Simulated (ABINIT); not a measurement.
# LaC2 (I4/mmm) in ABINIT: notebook

Runs on LaC2. Level: LDA. Tasks: relaxation of cell and atoms, single point.

Program: ABINIT 10.8.3 (patched build). These are calculated values, not measurements. Logs are shortened: lines on timing, memory, paths and dates and some standing lists are left out, and cuts for length are marked. The log counts tension as positive stress, the text compression.

**1. Starting point**

Symmetry: I4/mmm, No. 139, tetragonal system. Conventional cell: a = 3.934 Å, b = 3.934 Å, c = 6.572 Å, α = 90.00°, β = 90.00°, γ = 90.00°. Around La (site symmetry 4/mmm) lie 10 C at 2.65 to 2.85 Å. Around C (site symmetry 4mm) lie 1 C at 1.27 Å.

**2. Relaxation of cell and atoms, LDA**

run.abi

```
# Pseudopotentials
pp_dirpath "./"
pseudos "La.LDA_PW-JTH.xml, C.LDA_PW-JTH.xml"

# Structure
acell 4.3053424951 4.3053424951 4.3053424951 Angstrom
rprim
    -0.4568742213     0.4568742213     0.7632377688
     0.4568742213    -0.4568742213     0.7632377688
     0.4568742213     0.4568742213    -0.7632377688
ntypat 2
znucl 57 6
natom 3
typat 1 2 2
chkprim 0
chksymtnons 0
tolsym 1.0e-6
xred
            0.0            0.0            0.0
   0.5970000000   0.5970000000            0.0
   0.4030000000   0.4030000000            0.0

# Plane-wave basis
ecut 20.0
pawecutdg 40.0
pawovlp -1
ecutsm 0.5

# k points
kptopt 1
ngkpt 8 8 8
nshiftk 1
shiftk 0.0 0.0 0.0

# Exchange and correlation
ixc 7

# Bands and occupations
nband 17
occopt 3
tsmear 0.00183747

# SCF cycle
nstep 80
tolvrs 1.0e-10

# Output
iomode 3
prteig 0
prtebands 0
prtwf 0
prtden 0

# Relaxation
ionmov 2
optcell 2
ntime 50
tolmxf 2.0e-5
dilatmx 1.08
```

Potentials or basis: JTH PAW LDA v2.0.

The run is started by

```bash
$ mpirun --bind-to none -np 4 abinit run.abi > log 2>&1
```

run.abo:

```text
.Version 10.8.3 of ABINIT
 Symmetries : space group I4/m m m (#139); Bravais tI (body-center tetrag.)
================================================================================
 Values of the parameters that define the memory need of the present run
     intxc =       0    ionmov =       2      iscf =      17    lmnmax =      32
     lnmax =       8     mgfft =      36  mpssoang =       4    mqgrid =    3001
     natom =       3  nloc_mem =       2    nspden =       1   nspinor =       1
    nsppol =       1      nsym =      16    n1xccc =       1    ntypat =       2
    occopt =       3   xclevel =       1
       mpw =        1864          nfft =       46656          nkpt =          59
Pmy_natom=         1
 PAW method is used; the additional fine FFT grid is defined by:
   mgfftf=        54    nfftf =    157464
================================================================================
================================================================================

--------------------------------------------------------------------------------
------------- Echo of variables that govern the present computation ------------
--------------------------------------------------------------------------------
 -outvars: echo values of preprocessed input variables --------
            acell      8.1359181940E+00  8.1359181940E+00  8.1359181940E+00 Bohr
              amu      1.38905500E+02  1.20110000E+01
          chkprim           0
      chksymtnons           0
          dilatmx      1.08000000E+00
             ecut      2.00000000E+01 Hartree
           ecutsm      5.00000000E-01 Hartree
           ionmov           2
                       outvar_i_n : Printing only first  50 k-points.
              ixc           7
                       outvar_i_n : Printing only first  50 k-points.
         kptrlatt        8    0    0      0    8    0      0    0    8
          kptrlen      5.94734606E+01
            natom           3
            nband          17
            ngfft          36      36      36
          ngfftdg          54      54      54
             nkpt          59
            nstep          80
             nsym          16
            ntime          50
           ntypat           2
                       prtocc : prtvol=0, do not print more k-points.
           occopt           3
          optcell           2
        pawecutdg      4.00000000E+01 Hartree
          pawovlp     -1.0000000000E+00
           prtden           0
        prtebands           0
           prteig           0
            prtwf           0
            rprim     -4.5687422130E-01  4.5687422130E-01  7.6323776880E-01
                       4.5687422130E-01 -4.5687422130E-01  7.6323776880E-01
                       4.5687422130E-01  4.5687422130E-01 -7.6323776880E-01
          spgroup         139
           tolmxf      2.00000000E-05
           tolsym      1.00000000E-06
           tolvrs      1.00000000E-10
           tsmear      1.83747000E-03 Hartree
            typat      1  2  2
           useylm           1
                       outvars : Printing only first  50 k-points.
           xangst      0.0000000000E+00  0.0000000000E+00  0.0000000000E+00
                       7.8627695644E-17 -1.5255977922E-16  3.9234839999E+00
                      -6.4253986098E-18 -4.3481853788E-17  2.6485159999E+00
            xcart      0.0000000000E+00  0.0000000000E+00  0.0000000000E+00
                       1.4858481068E-16 -2.8829620056E-16  7.4143102191E+00
                      -1.2142243622E-17 -8.2168795106E-17  5.0049698799E+00
             xred      0.0000000000E+00  0.0000000000E+00  0.0000000000E+00
                       5.9700000000E-01  5.9700000000E-01 -1.8793107164E-17
                       4.0300000000E-01  4.0300000000E-01 -1.2686134316E-17
            znucl       57.00000    6.00000

================================================================================

 chkinp: Checking input parameters for consistency.

================================================================================
== DATASET  1 ==================================================================

--- !DatasetInfo
iteration_state: {dtset: 1, }
dimensions: {natom: 3, nkpt: 59, mband: 17, nsppol: 1, nspinor: 1, nspden: 1, mpw: 1864, }
cutoff_energies: {ecut:  20.0, pawecutdg:  40.0, }
electrons: {nelect:   1.90000000E+01, charge:   0.00000000E+00, occopt:   3.00000000E+00, tsmear:   1.83747000E-03, }
meta: {optdriver: 0, ionmov: 2, optcell: 2, iscf: 17, paral_kgb: 0, }
...

 Exchange-correlation functional for the present dataset will be:
  LDA: Perdew-Wang 92 LSD fit to Ceperley-Alder data - ixc=7
[... 36 lines left out ...]
   1.38061204E+03                                ecore*ucvol(ha*bohr**3)
--------------------------------------------------------------------------------

================================================================================

=== [ionmov= 2] Broyden-Fletcher-Goldfarb-Shanno method (forces)
================================================================================

--- Iteration: ( 1/50) Internal Cycle: (1/1)
--------------------------------------------------------------------------------

---SELF-CONSISTENT-FIELD CONVERGENCE--------------------------------------------
[... 826 lines left out ...]
 Difference of energy with previous step (new-old):
           Absolute (Ha)=-9.09709E-09
           Relative     =-2.08069E-10

 At Broyd/MD step   8, gradients are converged :
  max grad (force/stress) = 4.0389E-06 < tolmxf= 2.0000E-05 ha/bohr (free atoms)

================================================================================

 ----iterations are completed or convergence reached----

 Mean square residual over all n,k,spin=   51.942E-10; max=  30.854E-07
 reduced coordinates (array xred) for    3 atoms
      -0.000000000000     -0.000000000000     -0.000000000000
       0.598904872129      0.598904872129     -0.000000000000
       0.401095127871      0.401095127871     -0.000000000000
 rms dE/dt=  2.0252E-05; max dE/dt=  2.4803E-05; dE/dt below (all hartree)
    1       0.000000000000      0.000000000000      0.000000000000
    2      -0.000024803203     -0.000024803203      0.000024803203
    3       0.000024803203      0.000024803203     -0.000024803203

 cartesian coordinates (angstrom) at end:
    1     -0.00000000000000    -0.00000000000000     0.00000000000000
    2     -0.00000000000000    -0.00000000000000     3.89257619293662
    3     -0.00000000000000     0.00000000000000     2.60691374959925

 cartesian forces (hartree/bohr) at end:
    1     -0.00000000000000    -0.00000000000000    -0.00000000000000
    2     -0.00000000000000     0.00000000000000     0.00000403886756
    3      0.00000000000000    -0.00000000000000    -0.00000403886756
 frms,max,avg= 1.9039404E-06 4.0388676E-06   0.000E+00  0.000E+00  0.000E+00 h/b

 cartesian forces (eV/Angstrom) at end:
    1     -0.00000000000000    -0.00000000000000    -0.00000000000000
    2     -0.00000000000000     0.00000000000000     0.00020768692050
    3      0.00000000000000    -0.00000000000000    -0.00020768692050
 frms,max,avg= 9.7904553E-05 2.0768692E-04   0.000E+00  0.000E+00  0.000E+00 e/A
 length scales=  8.024467538799  8.024467538799  8.024467538799 bohr
              =  4.246365348282  4.246365348282  4.246365348282 angstroms
 Fermi (or HOMO) energy (hartree) =   0.17361   Average Vxc (hartree)=  -0.40639
 Eigenvalues (hartree) for nkpt=  59  k points:
 kpt#   1, nband= 17, wtk=  0.00195, kpt=  0.0000  0.0000  0.0000 (reduced coord)
  -1.01168   -0.40364   -0.40364   -0.39905   -0.36497   -0.00433    0.00095    0.05810
   0.05810    0.16997    0.16997    0.19342    0.25051    0.27607    0.27889    0.27889
   0.28147
      occupation numbers for kpt#   1
   2.00000    2.00000    2.00000    2.00000    2.00000    2.00000    2.00000    2.00000
   2.00000    1.75754    1.75754    0.00004    0.00000    0.00000    0.00000    0.00000
   0.00000
 prteigrs : prtvol=0 or 1, do not print more k-points.

--- !EnergyTerms
iteration_state     : {dtset: 1, itime: 8, icycle: 1, }
comment             : Components of total free energy in Hartree
kinetic             :  1.62787194761077E+01
hartree             :  5.22496406071556E+00
xc                  : -1.46471293988498E+01
Ewald energy        : -3.97380692697088E+01
psp_core            :  4.21337435916490E+00
local_psp           : -1.77823171251949E+01
PAW spherical_terms :  2.72915565190993E+00
internal            : -4.37213022458553E+01
'-kT*entropy'       : -2.65143929000679E-04
total_energy        : -4.37215673897843E+01
total_energy_eV     : -1.18972445752311E+03
...

--- !EnergyTermsDC
iteration_state     : {dtset: 1, itime: 8, icycle: 1, }
comment             : '"Double-counting" decomposition of free energy'
band_energy         : -4.90020957932810E+00
Ewald energy        : -3.97380692697088E+01
psp_core            :  4.21337435916490E+00
xc_dc               : -7.01746850526030E+00
PAW spherical_terms :  3.72107144924572E+00
internal            : -4.37213015458866E+01
'-kT*entropy'       : -2.65143929000679E-04
total_energy_dc     : -4.37215666898156E+01
total_energy_dc_eV  : -1.18972443847599E+03
...

--- !EnergyTermsWithPAWCore
iteration_state     : {dtset: 1, itime: 8, icycle: 1, }
comment             : 'Components of total free energy, including PAW core contributions'
Total energy        : -8.56271196651381E+03
Total energy DC     : -8.56271196581384E+03
Total energy (eV)   : -2.33003262633891E+05
Total energy DC (eV): -2.33003262614844E+05
...

 rms coord change=  1.2699E-03   atom, delta coord (reduced):
     1       -0.000000000000     -0.000000000000     -0.000000000000
     2        0.001904872129      0.001904872129     -0.000000000000
     3       -0.001904872129     -0.001904872129     -0.000000000000

 Cartesian components of stress tensor (hartree/bohr^3)
  sigma(1 1)= -9.57949900E-09  sigma(3 2)=  0.00000000E+00
  sigma(2 2)= -9.57949900E-09  sigma(3 1)=  0.00000000E+00
  sigma(3 3)= -1.05421069E-08  sigma(2 1)=  0.00000000E+00

-Cartesian components of stress tensor (GPa)         [Pressure=  2.9128E-04 GPa]
- sigma(1 1)= -2.81838591E-04  sigma(3 2)=  0.00000000E+00
- sigma(2 2)= -2.81838591E-04  sigma(3 1)=  0.00000000E+00
- sigma(3 3)= -3.10159492E-04  sigma(2 1)=  0.00000000E+00

== END DATASET(S) ==============================================================
================================================================================

 -outvars: echo values of variables after computation  --------
            acell      8.0244675388E+00  8.0244675388E+00  8.0244675388E+00 Bohr
           etotal     -4.3721566690E+01
            fcart     -0.0000000000E+00 -0.0000000000E+00 -0.0000000000E+00
                      -3.8956123392E-22  3.3955239711E-23  4.0388675631E-06
                       3.8956123392E-22 -3.3955239711E-23 -4.0388675631E-06
            rprim     -4.5514577006E-01  4.5514577006E-01  7.6530036978E-01
                       4.5514577006E-01 -4.5514577006E-01  7.6530036978E-01
                       4.5514577006E-01  4.5514577006E-01 -7.6530036978E-01
           strten     -9.5794990031E-09 -9.5794989996E-09 -1.0542106854E-08
                       0.0000000000E+00  0.0000000000E+00  0.0000000000E+00
           xangst     -7.4938573007E-19 -7.2270334111E-19  8.3238016469E-20
                      -2.5363495005E-18 -7.0183582422E-17  3.8925761929E+00
                      -6.8884761403E-17  1.9189866379E-17  2.6069137496E+00
             xred     -1.7415895778E-19 -1.8106178252E-19 -3.8083444759E-19
                       5.9890487213E-01  5.9890487213E-01 -1.8812893625E-17
                       4.0109512787E-01  4.0109512787E-01 -1.2856238297E-17
 Calculation completed.
```

It took 53 s on 4 MPI ranks of AMD EPYC 9R45 (Zen 5), shared host; peak memory 0.6 GiB.

Results:

| Quantity | Value |
| --- | --- |
| Free energy | -1189.7244 eV |
| Relaxed volume | 16.19 Å³/atom |
| Relaxed cell | a = 4.246 Å, b = 4.246 Å, c = 4.246 Å, α = 125.85°, β = 125.85°, γ = 80.13° |
| Space group after relaxing (to 0.05 Å) | I4/mmm (No. 139) |
| Energy gained by relaxing | 12.6 meV/atom |
| Ionic steps | 8 |
| Pressure after relaxing | 0.0 GPa |
| Band gap on the k mesh | none (metal or under the smearing width) |

Step by step:
| step | energy change (eV) | largest force (eV/Å) | pressure (GPa) | volume (Å³) |
| --- | --- | --- | --- | --- |
| 1 | 0.0000 | 0.8149 | -3.48 | 50.86 |
| 2 | -0.0181 | 0.1171 | -3.67 | 50.32 |
| 3 | -0.0363 | 0.2188 | -1.02 | 48.95 |
| 4 | -0.0376 | 0.0615 | -0.04 | 48.59 |
| 5 | -0.0377 | 0.0164 | 0.04 | 48.57 |
| 6 | -0.0379 | 0.0173 | 0.04 | 48.55 |
| 7 | -0.0379 | 0.0049 | 0.01 | 48.55 |
| 8 | -0.0379 | 0.0002 | 0.00 | 48.56 |

Final structure:
```
La C
1.0
    -1.93272    1.93272    3.24974
     1.93272   -1.93272    3.24974
     1.93272    1.93272   -3.24974
La C
1 2
Direct
  0.00000 0.00000 0.00000
  0.59890 0.59890 0.00000
  0.40110 0.40110 0.00000
```

Caveat: the atomic spheres overlap. Zero-point motion and thermal expansion aren't in these numbers.

**3. Single point, LDA (cell relaxed)**

run.abi

```
pp_dirpath "./"
pseudos "La.LDA_PW-JTH.xml, C.LDA_PW-JTH.xml"

acell 8.0244675377 8.0244675377 8.0244675377
rprim
    -0.4551457707     0.4551457707     0.7653003691
     0.4551457707    -0.4551457707     0.7653003691
     0.4551457707     0.4551457707    -0.7653003691
ntypat 2
znucl 57 6
natom 3
typat 1 2 2
xred
     0.0000000000     0.0000000000     0.0000000000
     0.5989048700     0.5989048700     0.0000000000
     0.4010951300     0.4010951300     0.0000000000
chkprim 0
chksymtnons 0
tolsym 1.0e-6

ecut 20.0
pawecutdg 40.0
pawovlp 30

kptopt 1
ngkpt 8 8 8
nshiftk 1
shiftk 0.0 0.0 0.0

ixc 7

nband 17
occopt 3
tsmear 0.05 eV

nstep 100
tolvrs 1.0e-9

iomode 3
prtwf 0
prteig 0
prtebands 0
prtden 1
prtvha 1
prtvclmb 1
prtpot 1
```

Potentials or basis: JTH PAW LDA v2.0.

The run is started by

```bash
$ mpirun --bind-to none -np 4 abinit run.abi > log 2>&1
```

Run time: 7.8 s. Hardware: 4 MPI ranks of AMD EPYC 9R45 (Zen 5), shared host; peak memory 0.48 GiB.

Results (log left out):

| Item | Value |
| --- | --- |
| Free energy | -1189.7246 eV |
| Pressure | 0.0 GPa |
| Band gap on the k mesh | none (metal or under the smearing width) |

Levels at points of the mesh, in eV from the Fermi level:
| k point | band 8 | band 9 | band 10 | band 11 | band 12 | band 13 |
| --- | --- | --- | --- | --- | --- | --- |
| (0.00, 0.00, 0.00) | -3.14 | -3.14 | -0.10 | -0.10 | 0.54 | 2.09 |
| (0.50, 0.00, 0.00) | -4.64 | -2.10 | 1.14 | 1.63 | 2.26 | 2.72 |
| (0.50, 0.50, 0.00) | -3.40 | -2.95 | -2.35 | 2.36 | 2.46 | 2.51 |
| (0.50, 0.50, 0.50) | -3.30 | -2.59 | -0.76 | 2.54 | 2.58 | 2.60 |

Caveat: the atomic spheres overlap. Spin-orbit coupling is left out, which matters for the levels of La.
